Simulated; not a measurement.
Input and command of a calculation (plane waves; scalar-relativistic PAW potentials unless the input names others):

```yaml
crystal:
  lattice:
    - [3.6299990406, 0.0, 0.0]
    - [-1.8149995203, 3.1436713848, 0.0]
    - [0.0, 0.0, 5.382]
  atoms:
    - { symbol: Zr, position: [0.0, 0.0, 0.0] }
    - { symbol: S, position: [0.3333333333, 0.6666666667, 0.2492] }
    - { symbol: S, position: [0.6666666667, 0.3333333333, 0.7508] }
basis:
  ecutwfc: 420
  ecutrho_ratio: 2
kpoints:
  mp_grid: { grid: [12, 12, 6] }
hamiltonian:
  xc: pbe
  dispersion: d3bj
scf:
  occupations: { method: gaussian, width: 0.05 }
  max_iter: 50
output:
  forces: true
  eigenvalues: true
  stress: true
```

```bash
dft run input.yaml --threads 1 --pin off --max-ram 2560MiB --backend cpu --events-out ev --progress --plain --runs-dir out
```

Abridged log:
```
Warning: basis.ecutrho_ratio = 2 (ecutrho = 840 eV) is below the records' recommended 1680 eV
Basis set: ecut = 420 eV, 1181 PW (Γ), exchange–correlation on 48×48×60 points (8 copies of the dense FFT grid, shifted against one another)
Bands: 16, of which v1, the nominal top of the filled ones, is band 12 counted from 1 (11 counted from 0)
Symmetry: 12 space group operations
k-points: 100 of 864
SCF iter   1: F=—  HF=-5993.487238 eV  |F-HF|=—  |Δ(HF+E_count)|=         —  Δρ=1.93e-3  dr2=2.41e-3  ethr=1.77e-3  ⟨swp⟩=5.5  Hψ=8988  notcnv=0
SCF iter   2: F=—  HF=-5993.485398 eV  |F-HF|=—  |Δ(HF+E_count)|=   1.84e-3  Δρ=1.02e-3  dr2=6.65e-4  ethr=1.01e-5  ⟨swp⟩=2.0  Hψ=3353  notcnv=0
SCF iter   3: F=—  HF=-5993.485551 eV  |F-HF|=—  |Δ(HF+E_count)|=   1.53e-4  Δρ=2.05e-4  dr2=4.57e-5  ethr=2.77e-6  ⟨swp⟩=2.0  Hψ=2205  notcnv=0
SCF iter   4: F=—  HF=-5993.485600 eV  |F-HF|=—  |Δ(HF+E_count)|=   4.91e-5  Δρ=7.49e-5  dr2=3.92e-6  ethr=1.90e-7  ⟨swp⟩=2.0  Hψ=2178  notcnv=0
SCF iter   5: F=—  HF=-5993.485603 eV  |F-HF|=—  |Δ(HF+E_count)|=   2.40e-6  Δρ=3.31e-5  dr2=1.37e-6  ethr=1.63e-8  ⟨swp⟩=2.2  Hψ=2290  notcnv=0
SCF iter   6: F=—  HF=-5993.485603 eV  |F-HF|=—  |Δ(HF+E_count)|=   1.09e-7  Δρ=1.14e-5  dr2=1.98e-7  ethr=5.72e-9  ⟨swp⟩=2.4  Hψ=2099  notcnv=0
SCF iter   7: F=-5993.485603 eV  HF=-5993.485603 eV  |F-HF|=2.12e-9  |Δ(HF+E_count)|=   4.13e-9  Δρ=1.13e-6  dr2=1.14e-9  ethr=4.17e-10  ⟨swp⟩=4.0  Hψ=5210  notcnv=0
SCF 1 converged in 7 iterations: F = -5993.485603 eV  dr2 = 1.14e-9
SCF converged after 7 iterations
Free energy (F): -5993.485603 eV
Harris-Foulkes:  -5993.485603 eV  (|F-HF|=2.12e-9)
Internal energy: -5993.485603 eV  (E = F + TS)
E sigma→0 (E₀):  -5993.485603 eV
Fermi energy:    9.226378 eV
  E_disp       = -1.167482  (pairwise vdW)
--- Forces (eV/Å), atoms counted from 1 ---
  atom   1  Zr     0.00000000     0.00000000     0.00000000
  atom   2  S      0.00000000     0.00000000     1.37614785
  atom   3  S      0.00000000     0.00000000    -1.37614785
--- Stress (GPa, compression-positive) ---
        7.515789       0.000000       0.000000
        0.000000       7.515789       0.000000
        0.000000       0.000000      11.280536
  P = ⅓ Tr σ = 8.7707 GPa (87.707 kbar)
settings of this run that can trade accuracy for cost: basis.ecutrho_ratio < 4. Do not mix this run's numbers with those of runs without the same settings; the input reference describes each key
```

One setting here is unusual or wrong in general: a density cutoff too low for products of the waves, which reach up to 4 times the waves' cutoff (basis.ecutrho_ratio: not typed → 2). For this cell it did little harm to the result: the run converged in 7 SCF iterations (reference: 7) with an energy at zero smearing 0.03 meV/atom below the reference's, pressure 8.77 GPa, largest force 1.376 eV/Å, gap on the mesh 0.75 eV. A reference run from the same start on usual settings converged with pressure 8.77 GPa, largest force 1.376 eV/Å, gap on the mesh 0.75 eV.

It took 19 s on 1 thread of AMD EPYC (Zen 3), on a shared host, peak memory 0.41 GiB.